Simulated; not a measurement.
Runs of the program on LiPb. Symmetry: R-3m, No. 166, trigonal system. Conventional cell: a = 4.987 Å, b = 4.987 Å, c = 6.188 Å, α = 90.00°, β = 90.00°, γ = 120.00°. Pb (site symmetry -3m) has 8 Li at 3.06 to 3.09 Å as nearest neighbours. Li (site symmetry -3m) has 8 Pb at 3.06 to 3.09 Å as nearest neighbours.

| level | potentials or basis | spin | k mesh | cutoff (eV) | pressure (GPa) |
| --- | --- | --- | --- | --- | --- |
| PBEsol | all-electron LAPW, scalar-relativistic | off | 6 × 6 × 6 | 150 | (a) |
| PBEsol | all-electron LAPW, relativistic spinors | SOC, no magnetisation | 6 × 6 × 6 | 150 | -1.0 |
| LDA | all-electron LAPW, scalar-relativistic | off | 8 × 8 × 8 | 150 | -2.3 |
| revPBE | all-electron LAPW, scalar-relativistic | off | 8 × 8 × 8 | 149 | 2.0 |
| PBE | all-electron LAPW, scalar-relativistic | off | 8 × 8 × 8 | 149 | (b) |

Alike in all rows: task band structure; cell as given; smearing fermi-dirac 0.05 eV; basis error allowed 0.001 eV/atom.

Task: Estimate the missing entries.

Result: (a) -1.1; (b) 1.0.

Caveats: the k mesh is thin for a metal, which can move the energy by tens of meV per atom (some runs).

Wall-clock times with 2 atoms in the input: PBEsol band structure, 6.9 s; LDA band structure, 12 s; revPBE band structure, 12 s; PBE band structure, 12 s; PBEsol band structure with spin-orbit coupling, 63 s. They ran on one thread of Arm Neoverse V1. This isn't a like-for-like benchmark. The hosts were shared, and the program was a development build.
